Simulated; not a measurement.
Runs of the program on HfO2. Symmetry: P4_2/nmc, No. 137, tetragonal system. Conventional cell: a = 3.558 Å, b = 3.558 Å, c = 5.172 Å, α = 90.00°, β = 90.00°, γ = 90.00°. Hf (site symmetry -4m2) is surrounded by 4 O at 2.05 Å. O (site symmetry 2mm) is surrounded by 2 Hf at 2.05 Å. Measurements of this composition are mostly on another form, of space group No. 14.

```tsv
task	level	cutoff (eV)	basis error allowed	gap on the mesh (eV)	pressure (GPa)	largest force (eV/Å)
band structure	PBEsol	409	0.002 eV/atom	(c)	1.9	0.09
band structure	LDA	409	0.002 eV/atom	(a)	-4.6	0.03
band structure	r2SCAN	409	0.002 eV/atom	5.31	4.1	0.06
band structure	PBE	409	0.002 eV/atom	4.77	10.0	(b)
```

Alike in all rows: potentials or basis all-electron LAPW, scalar-relativistic; no spin polarisation; cell as given; k mesh 8 × 8 × 5; smearing fermi-dirac 0.05 eV.

Q: Fill in the values left out.

A: (a) 4.56; (b) 0.14; (c) 4.65.

Caveats: spin-orbit coupling is left out, which moves the levels of the heavy elements.

A k mesh can miss the band edges, and the runs leave out spin-orbit coupling on Hf.

Not every run made on this cell is shown here.

Wall times with 6 atoms in the input: PBEsol band structure, 19 s; r2SCAN band structure, 20 s; LDA band structure, 20 s; PBE band structure, 21 s. They ran on 4 threads of Intel Xeon 6975P-C (Granite Rapids). This isn't a like-for-like benchmark. The hosts were shared, so the times are rough. The program was a development build.
